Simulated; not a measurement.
## Na$_{2}$Te: ab initio molecular dynamics

Level of theory: DFT PBE, scalar-relativistic, plane waves, PAW. Cutoff 420 eV, shifted (0.5, 0.5, 0.0 steps) 2×2×1 k-points, Fermi–Dirac smearing of 0.069 eV. The mesh is coarse. Spin–orbit coupling is left out, which matters for the heavy elements here. No spin polarisation.

18 atoms, starting at 1.02 times the perfect crystal's volume (space group Fm-3m, the cell as given, not relaxed at this level); Langevin thermostat at 800 K (friction 0.02 fs⁻¹), fixed cell; 46 steps of 3 fs. The run is short and not equilibrated.

First frame:

```yaml
crystal:
  lattice:
    - [7.36244, 3.68122, -3.68122]
    - [3.68122, 7.36244, 3.68122]
    - [7.36244, -3.68122, 3.68122]
  atoms:
    - { symbol: Na, position: [0.45833, 0.33333, 0.62500] }
    - { symbol: Na, position: [0.79167, 0.66667, 0.62500] }
    - { symbol: Na, position: [0.95833, 0.33333, 0.12500] }
    - { symbol: Na, position: [0.29167, 0.66667, 0.12500] }
    - { symbol: Na, position: [0.62500, 0.00000, 0.12500] }
    - { symbol: Na, position: [0.12500, 0.00000, 0.62500] }
    - { symbol: Na, position: [0.37500, 0.00000, 0.87500] }
    - { symbol: Na, position: [0.70833, 0.33333, 0.87500] }
    - { symbol: Na, position: [0.87500, 0.00000, 0.37500] }
    - { symbol: Na, position: [0.20833, 0.33333, 0.37500] }
    - { symbol: Na, position: [0.54167, 0.66667, 0.37500] }
    - { symbol: Na, position: [0.04167, 0.66667, 0.87500] }
    - { symbol: Te, position: [0.50000, 0.00000, 0.50000] }
    - { symbol: Te, position: [0.83333, 0.33333, 0.50000] }
    - { symbol: Te, position: [0.00000, 0.00000, 0.00000] }
    - { symbol: Te, position: [0.33333, 0.33333, 0.00000] }
    - { symbol: Te, position: [0.66667, 0.66667, 0.00000] }
    - { symbol: Te, position: [0.16667, 0.66667, 0.50000] }
```

```
Mean temperature over the second half                                                                                                                                                                         : 765 K
Mean pressure over the second half (kinetic part included)                                                                                                                                                    : 0.9 GPa
Mean potential energy above the perfect crystal (as given, at volume ratio 1; besides heat the difference comes from the volume, 2 % larger; its own run had another smearing, without effect beside its gap) : 69 meV/atom
Mean-square drift of Na from first to last step (mean shift of all atoms removed)                                                                                                                             : 0.14 Å²
Mean-square drift of Te from first to last step (mean shift of all atoms removed)                                                                                                                             : 0.07 Å²
```

Pair distribution functions g(r), second half of the run, up to half the cell's height:

| r (Å) | Na-Na | Na-Te |
| --- | --- | --- |
| 2.55 | 0.0 | 0.0 |
| 2.65 | 0.0 | 0.1 |
| 2.75 | 0.0 | 0.8 |
| 2.85 | 0.0 | 1.9 |
| 2.95 | 0.0 | 5.0 |
| 3.05 | 0.0 | 4.1 |
| 3.15 | 0.3 | 5.6 |
| 3.25 | 0.9 | 5.4 |
| 3.35 | 0.9 | 2.8 |
| 3.45 | 2.5 | 3.6 |
| 3.55 | 3.0 | 1.2 |
| 3.65 | 2.5 | 0.5 |

Along the run (potential energy from its first value; pressure with the kinetic part):

```
t (fs) T (K)  ΔE_pot (meV/atom) P (GPa)
   0.0    756                0.0      0.0
   3.0    821                0.6      0.1
   6.0    814                2.5      0.1
   9.0    675                5.4      0.1
  12.0    520                8.9      0.1
  15.0    452               12.7      0.1
  18.0    378               16.3      0.1
  21.0    431               19.7      0.1
  24.0    366               22.6      0.2
  27.0    351               25.0      0.2
  30.0    388               27.2      0.2
  33.0    371               29.3      0.2
  36.0    390               31.7      0.3
  39.0    422               34.4      0.3
  42.0    532               37.2      0.4
  45.0    608               39.8      0.5
  48.0    587               42.2      0.5
  51.0    624               44.9      0.5
  54.0    549               47.6      0.5
  57.0    660               50.0      0.6
  60.0    766               52.1      0.7
  63.0    764               54.4      0.7
  66.0    721               56.6      0.7
  69.0    634               58.3      0.7
  72.0    651               60.1      0.7
  75.0    676               61.9      0.8
  78.0    774               62.6      0.8
  81.0    799               62.5      0.8
  84.0    696               62.0      0.8
  87.0    783               60.8      0.8
  90.0    854               59.4      0.8
  93.0   1023               58.6      0.9
  96.0   1056               58.8      0.9
  99.0   1070               60.0      0.9
 102.0    935               62.4      0.9
 105.0    870               64.6      0.9
 108.0    923               67.1      0.9
 111.0   1014               70.4      1.0
 114.0    908               74.0      1.0
 117.0    841               77.2      1.0
 120.0    757               79.6      1.0
 123.0    611               81.7      0.9
 126.0    566               83.1      0.9
 129.0    513               84.2      0.9
 132.0    474               84.3      0.9
 135.0    456               83.3      0.8
 138.0    476               81.6      0.8
```

Cost: 1 run of about 5.7 core-minutes (earlier runs that led there not counted), on Intel Xeon 6975P-C (Granite Rapids) (shared hosts).